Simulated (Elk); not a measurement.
## O K-edge absorption of FeO

```
Fe O
1.0
     0.00000    2.15540    2.15540
     2.15540    0.00000    2.15540
     2.15540    2.15540    0.00000
Fe O
1 1
Direct
  0.00000 0.00000 0.00000
  0.50000 0.50000 0.50000
```

Atom numbers follow the list: Fe1, O2.

The cell is COD entry 9008636, as deposited and not checked against the literature; nothing was relaxed. It differs from other determinations.

Semilocal functionals without U often leave such compounds metallic or with too small a gap, and the real magnetic order may differ.

Runs of this kind can end on a higher state of the open shell or of the magnetic order, so this needn't be the ground state of the method.

All numbers below come from DFT, PBE, all-electron APW+lo, Dirac cores, scalar-relativistic bands in Elk 11.2.3 with local patches.

Sampling and basis: a Γ-centred 13×13×13 k mesh, Fermi–Dirac smearing of 0.272 eV, R·Kmax = 8 on the mean sphere radius, lmax = 10, spin-polarised from start moments Fe1 up, ending with a cell moment of 3.87 μB; no run of a second program bears this one out, and levels, gaps and moments can depend on Elk's basis and start.

The O 1s shell is put among the bands by a local orbital, and Im ε is summed over dipole transitions between independent particles: no core hole and no many-body shifts, Lorentzian width 0.27 eV, then smoothed by a Gaussian of σ = 0.45 eV. The mean is that of the xx, yy and zz components. Energies count from the threshold (the core level to the lowest empty state), 507 eV on the Kohn–Sham scale; measured edges lie higher. Heights depend on the basis, and the smearing of the occupations adds weight just under the threshold. Peak positions grow less certain, by 1 to 2 eV, past some 12 eV over an onset, and fine ripples come from the finite k mesh.

Task: Where do the distinct peaks (prominence of 5 units or more within the range shown) of the orientation-averaged spectrum lie (height, with the largest as 100)?

Result: 2.2 eV (38), 9.3 eV (100), 14.6 eV (36).

Task: Tabulate the spectrum, scaled to 100 at the maximum of the mean.

Result: 
| E − threshold (eV) | mean |
| --- | --- |
| -1.4 | 3 |
| -0.8 | 8 |
| -0.2 | 17 |
| 0.5 | 25 |
| 1.1 | 28 |
| 1.7 | 34 |
| 2.4 | 38 |
| 3.0 | 29 |
| 3.6 | 22 |
| 4.3 | 25 |
| 4.9 | 32 |
| 5.5 | 38 |
| 6.2 | 40 |
| 6.8 | 39 |
| 7.4 | 39 |
| 8.1 | 51 |
| 8.7 | 81 |
| 9.3 | 100 |
| 10.0 | 81 |
| 10.6 | 52 |
| 11.2 | 32 |
| 11.9 | 20 |
| 12.5 | 15 |
| 13.2 | 19 |
| 13.8 | 29 |
| 14.4 | 36 |
| 15.1 | 33 |
| 15.7 | 25 |
| 16.3 | 18 |
| 17.0 | 15 |
| 17.6 | 13 |

The Elk run behind this (2 atoms in its input) took 6.5 min (wall time) on one thread (processor not recorded).
